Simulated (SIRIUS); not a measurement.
**BaO under changes of volume**

One of the cells (20.797 Å³/atom); the others are scaled copies at fixed shape and fractional positions:

```xyz
2
Lattice="0.0000 2.7500 2.7500 2.7500 0.0000 2.7500 2.7500 2.7500 0.0000" Properties=species:S:1:pos:R:3 pbc="T T T"
Ba    0.0000    0.0000    0.0000
O     2.7500    2.7500    2.7500
```

* Program: SIRIUS 7.12.0
* Functional: LDA
* Potentials or basis: all-electron FP-LAPW
* Cutoff: 276 eV
* Basis: apw+lo standard
* k mesh: 8 × 8 × 8
* Occupations: fermi-dirac, width 0.05 eV
* Spin: no spin polarisation

| volume (Å³/atom) | energy over the lowest point (meV/atom) | gap on the mesh (eV) |
| --- | --- | --- |
| 19.549 | 3.51 | 1.57 |
| 19.965 | 0.00 | 1.66 |
| 20.381 | 1.22 | 1.75 |
| 20.797 | ? | ? |
| 21.213 | 15.90 | 1.90 |
| 21.629 | 28.50 | 1.96 |
| 22.045 | 44.06 | 2.03 |

**Question.** What does the run at 20.797 Å³/atom give?

**Answer.** Energy over the lowest point 6.73 meV/atom; gap on the mesh 1.83 eV.

Worked out: A Birch-Murnaghan fit of order 3 (a polynomial in V^(-2/3)) to the other rows has its minimum at 20.06 Å³/atom with B0 = V·E''(V) = 86 GPa and B' = 4.6. It gives 6.68 meV/atom at 20.797 Å³/atom, against the run's 6.73. A parabola through the other rows of the gap, of slope 3.78 eV per unit of ln V (its deformation potential) there, gives 1.83 eV, against the run's 1.83.

Energies are extrapolated to zero smearing.

Caveats: spin-orbit coupling is left out, which moves the levels of the heavy elements.

A mesh can miss the band edges.

Cost: 7 timed runs behind this (LDA equation of state; inputs of 2 atoms) took 96 s to 1.9 min of wall time each (median 1.8 min), on one thread of Arm Neoverse V2. The hosts were shared, so the times are rough.
